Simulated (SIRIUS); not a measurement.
Crystal: Li2Se.

```
Se Li
1.0
     0.00000    3.00250    3.00250
     3.00250    0.00000    3.00250
     3.00250    3.00250    0.00000
Se Li
1 2
Direct
  0.00000 0.00000 0.00000
  0.75000 0.75000 0.75000
  0.25000 0.25000 0.25000
```

| Quantity | Value |
| --- | --- |
| Program | SIRIUS 7.10.0 |
| Task | single point |
| Functional | PBEsol |
| Potentials or basis | PseudoDojo 0.4.1 PBEsol standard (scalar relativistic) |
| Cutoff | 1177 eV |
| Density cutoff | 4707 eV |
| k mesh | 8 × 8 × 8 |
| Occupations | fermi-dirac, width 0.05 eV |
| Spin | no spin polarisation |

On this cell: pressure -1.0 GPa; largest force zero by symmetry; band gap on the k mesh 2.84 eV.

The same run follows on a disturbed copy (atoms moved at random, drawn with an rms of 0.05 Å):

```
CELL_PARAMETERS angstrom
0.00000 3.00250 3.00250
3.00250 0.00000 3.00250
3.00250 3.00250 0.00000
ATOMIC_POSITIONS crystal
Se 0.99757 0.99080 0.00374
Li 0.75222 0.75467 0.74806
Li 0.25245 0.24241 0.26134
```

What changes?

The energy moves by +1.9 meV/atom; pressure -1.0 GPa; largest force 0.151 eV/Å; band gap on the k mesh 2.80 eV.

Forces on the atoms (eV/Å):
```
Se   0.079  0.060  0.114
Li  -0.037  0.024 -0.112
Li  -0.042 -0.084 -0.002
```

Stress tensor (GPa, compression positive):
```
-0.97  0.13 -0.10
 0.13 -0.95  0.01
-0.10  0.01 -0.97
```

A k mesh can miss the band edges.

Of two timed runs behind this (PBEsol single point; inputs of 3 atoms), the shorter took 60 s of wall time and the longer 11 min, on one thread of Arm Neoverse V1 or Arm Neoverse V2. The hosts were shared with other jobs.
